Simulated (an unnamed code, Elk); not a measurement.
**Deep levels in CdSe**

```
CELL_PARAMETERS angstrom
0.00000 2.87396 2.87396
2.87396 0.00000 2.87396
2.87396 2.87396 0.00000
ATOMIC_POSITIONS crystal
Cd 0.00000 0.00000 0.00000
Se 0.50000 0.50000 0.50000
```

Atoms are numbered in the order listed.

Structure from Materials Project entry mp-1055 (possibly hypothetical), not relaxed further.

Level of theory: Elk 11.2.3 with local patches, DFT, PBE, all-electron APW+lo, Dirac cores, scalar-relativistic bands.

Sampling and basis: a Γ-centred 10×10×10 k mesh, Fermi–Dirac smearing of 0.0816 eV, R·Kmax = 8 on the mean sphere radius, lmax = 10, no spin polarisation; the unnamed code's LAPW agrees with Elk's plain run of this crystal in finding no gap (where the two part, Elk's levels and gaps are left out).

Levels are Kohn–Sham eigenvalues in eV below the Fermi level. Cores are solved by the Dirac equation on point nuclei, without Breit or QED terms; the bands are scalar-relativistic. These are initial-state values: measured binding energies are usually larger (except deep s levels of the heaviest atoms), while splittings and shifts carry over better.

Cd1 (sphere radius 2.60 bohr, 46.50 e inside): 1s 26506.3, 2s 3930.9, 2p1/2 3659.2, 2p3/2 3466.7, 3s 729.59, 3p1/2 620.69, 3p3/2 586.32, 3d3/2 393.67, 3d5/2 386.68, 4s 102.03
Se2 (sphere radius 2.40 bohr, 32.48 e inside): 1s 12494.8, 2s 1600.24, 2p1/2 1434.90, 2p3/2 1393.14, 3s 207.18, 3p1/2 150.65, 3p3/2 144.78

(1) What are the spin–orbit splittings of the core shells of Cd1?

Shifts from these values (positive: deeper below the Fermi level) under changes of the run:

```
               change  Cd1 1s (eV)  Cd1 4s (eV)  Se2 1s (eV)  Se2 3p3/2 (eV)
volume scaled by 1.02        -0.02        -0.02        -0.02           -0.03
volume scaled by 0.98        +0.02        +0.03        +0.03           +0.03
    functional revPBE            ?        +0.05            ?           +0.03
volume scaled by 0.94        +0.07        +0.09        +0.08           +0.10
volume scaled by 1.01        -0.01        -0.01        -0.01           -0.02
volume scaled by 1.04        -0.03        -0.05        -0.04           -0.06
volume scaled by 0.96        +0.04        +0.06        +0.05           +0.07
volume scaled by 0.99        +0.01        +0.01        +0.01           +0.02
volume scaled by 1.06        -0.05        -0.07        -0.06           -0.08
```

(2) Fill in "Se2 1s (eV)" for the row "functional revPBE".

(3) Give the missing entry: row "functional revPBE", column "Cd1 1s (eV)".

Answers

(1) 2p 192.5 eV, 3p 34.4 eV, 3d 7.0 eV.

(2) +0.81.

(3) +1.12.

Wall times with 2 atoms in the input: unnamed code, 18 s, on one thread of AMD EPYC 9R45 (Zen 5) or Arm Neoverse N1 (where recorded). Some hosts were shared, and the unnamed code was a development build.
